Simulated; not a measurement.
**HfS2: a vibration from a frozen displacement**

Method: DFT PBE+D3(BJ), scalar-relativistic, plane waves, PAW. The runs took a 420 eV cutoff, a Γ-centred 12×12×6 mesh and Gaussian smearing (0.05 eV). Spin–orbit coupling is left out, which matters for the heavy elements here. No spin polarisation. Energies are free energies at this smearing, counted from the undisturbed cell; pressure is positive in compression.

Reference structure (relaxed at this level):

```
Hf S
1.0
     3.60586    0.00000    0.00000
    -1.80293    3.12277    0.00000
     0.00000    0.00000    5.77039
Hf S
1 2
Direct
  0.00000 0.00000 0.00000
  0.66667 0.33333 0.74761
  0.33333 0.66667 0.25239
```

Every Hf atom is moved by x along the Cartesian unit vector (0.577, 0.577, 0.577); the cell and all other atoms stay fixed. The cell's volume is 64.98 Å³; the moved atoms weigh 178.490 u together and the others 64.120 u. Some rows repeat others by symmetry and weren't run.

| x (Å) | ΔE (meV/cell) | total force on the moved atoms along the move (eV/Å) | pressure (GPa) |
| --- | --- | --- | --- |
| -0.2000 | 170.17 | 1.7960 | 1.3268 |
| -0.1750 | 128.57 | 1.5346 | 1.0078 |
| -0.1500 | 93.33 | 1.2866 | 0.7335 |
| -0.1250 | 64.13 | 1.0511 | 0.5034 |
| -0.1000 | 40.67 | 0.8266 | 0.3158 |
| -0.0750 | 22.72 | 0.6114 | 0.1711 |
| -0.0500 | 10.04 | 0.4034 | 0.0682 |
| -0.0250 | 2.50 | 0.2005 | 0.0067 |
| 0.0000 | 0.00 | 0.0000 | -0.0137 |
| 0.0250 | 2.50 | -0.2005 | 0.0067 |
| 0.0500 | 10.04 | -0.4034 | 0.0682 |
| 0.0750 | 22.72 | -0.6114 | 0.1711 |
| 0.1000 | 40.67 | -0.8266 | 0.3158 |
| 0.1250 | 64.13 | -1.0511 | 0.5034 |
| 0.1500 | 93.33 | -1.2866 | 0.7335 |
| 0.1750 | 128.57 | -1.5346 | 1.0078 |
| 0.2000 | 170.17 | -1.7960 | 1.3268 |

Problem. What frequency belongs to this motion?

Solution. The force constant is k = −dF/dx = 8.018 eV/Å², from the parabola through x = -0.0250, 0 and 0.0250. In every cell the moved atoms swing against the rest, so the mass is μ = m₁m₂/(m₁ + m₂) = 47.174 u, and ν̃ = 521.5 cm⁻¹ × √(|k|/μ) = 215 cm⁻¹. The pattern needn't be a normal mode: ν̃² is then a weighted mean of the squared nonzero frequencies at the zone centre of this cell, taken without macroscopic field, so it lies between the lowest and the highest of them.

Problem. How far does the harmonic law reach?

Solution. At x = -0.200 Å, kx²/2 = 160.36 meV against the computed 170.17 meV (+6.1 %): the well is still close to harmonic there.

Problem. The pressure changes with x². What does that say about the frequency under compression?

Solution. With E = k(V)x²/2, k ∝ V^(−2γ) and x scaling with the cell as V^(1/3), P − P0 = −∂E/∂V = (2γ − 2/3) ΔE/V. At x = 0.0500 Å, V(P − P0) = 64.98 × 0.08187 / 160.2 eV = 33.20 meV and ΔE = 10.04 meV, so γ = 1/3 + V(P − P0)/(2ΔE) = 1.99. This is the Grüneisen parameter of the motion under uniform scaling of the cell: shrinking the cell evenly by 1 % in volume raises the frequency by about 1.99 %.

Timing: 9 of the runs behind this (PBE+D3(BJ) single point; inputs of 3 atoms) took 3.9 to 19 s of wall time each (median 14 s), on 1 to 2 threads of AMD EPYC 9R45 (Zen 5) or Arm Neoverse V1. Launch command of the longest: `dft run input.yaml --threads 1 --pin off --max-ram 2560MiB --backend cpu --events-out ev --progress --plain --runs-dir out`. The hosts were shared, so the times are rough. The program was a development build.
